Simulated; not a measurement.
This script drives the DFT code, driven from Python.

Script `naho.py`:
```python
"""Energy against volume for NaHO, with a fit."""

import dft as az
import numpy as np

FUNCTIONAL = "pbesol"
ECUT = 420
KGRID = (6, 6, 6)

VECTORS = np.array([
    [1.684294, -5.451258, 0.0],
    [1.684294, 5.451258, 0.0],
    [0.0, 0.0, 3.353145],
])
SITES = [
    ("Na", (0.339311, 0.660689, 0.25)),
    ("Na", (0.660689, 0.339311, 0.75)),
    ("H", (0.041956, 0.958044, 0.25)),
    ("H", (0.958044, 0.041956, 0.75)),
    ("O", (0.869526, 0.130474, 0.75)),
    ("O", (0.130474, 0.869526, 0.25)),
]


def make_crystal(cell):
    crystal = az.Crystal(lattice=az.Lattice.of(cell))
    for symbol, position in SITES:
        crystal = crystal.atom(symbol, position)
    return crystal


def main() -> None:
    # uniform scaling of the cell
    volumes, energies = [], []
    for scale in np.linspace(0.9, 1.1, 9):
        cell = VECTORS * scale ** (1 / 3)
        model = (
            make_crystal(cell).calculation()
            .functional(FUNCTIONAL)
            .basis(ECUT)  # a bare number is in eV
            .occupations(az.OccupationsMethod.FIXED)
            .kpoints(*KGRID)  # sampling of the Brillouin zone
        )
        data = model.run(threads=1).report
        volumes.append(abs(np.linalg.det(cell)) / len(SITES))
        energies.append(data["free_energy_ev"] / len(SITES))
        print(f"V = {volumes[-1]:8.4f} A^3/atom  F = {energies[-1]:.5f} eV/atom")

    # third-order Birch-Murnaghan: a cubic in V^(-2/3)
    x = np.array(volumes) ** (-2 / 3)
    poly = np.polynomial.Polynomial.fit(x, energies, 3).convert()
    roots = poly.deriv().roots()
    x0 = min((r.real for r in roots if abs(r.imag) < 1e-9 and poly.deriv(2)(r.real) > 0), key=lambda r: abs(r - x.mean()))
    v0 = x0 ** -1.5
    b0 = 4 / 9 * poly.deriv(2)(x0) * v0 ** (-7 / 3) * 160.21766
    b1 = 4 + 2 / 3 * x0 * poly.deriv(3)(x0) / poly.deriv(2)(x0)
    print(f"V0 = {v0:.4f} A^3/atom, B0 = {b0:.1f} GPa, dB/dP = {b1:.2f}")


if __name__ == "__main__":
    main()
```

It is started by `python naho.py`. Estimate its wall time and peak memory on 1 thread of Arm Neoverse V2, with other jobs on the host.

It took about 18 s, with a peak of 0.4 GiB, for 9 runs of the engine.

`python naho.py` gives:
```text
V =   9.2361 A^3/atom  F = -684.57203 eV/atom
V =   9.4926 A^3/atom  F = -684.58666 eV/atom
V =   9.7492 A^3/atom  F = -684.59723 eV/atom
V =  10.0058 A^3/atom  F = -684.60437 eV/atom
V =  10.2623 A^3/atom  F = -684.60834 eV/atom
V =  10.5189 A^3/atom  F = -684.60949 eV/atom
V =  10.7754 A^3/atom  F = -684.60831 eV/atom
V =  11.0320 A^3/atom  F = -684.60491 eV/atom
V =  11.2886 A^3/atom  F = -684.59958 eV/atom
V0 = 10.5125 A^3/atom, B0 = 62.6 GPa, dB/dP = 3.97
```

A third-order Birch-Murnaghan fit through the 9 points has its minimum at 10.51 Å³ an atom, 2.4 % above the typed cell, with a bulk modulus of 63 GPa and dB/dP = 4.0. From that minimum the energy rises by 37.5 meV an atom on the compressed side and 10.0 meV on the expanded side.

What to keep in mind:
- Total energies depend on the potentials; only differences at equal settings carry meaning.
- Shape and fractional positions are held along the curve, so the bulk modulus is an upper value where they are free to relax, by a factor of two or more in layered or hydrogen-bonded cells.
- This cell is a computed structure, which may not be the phase found in nature.
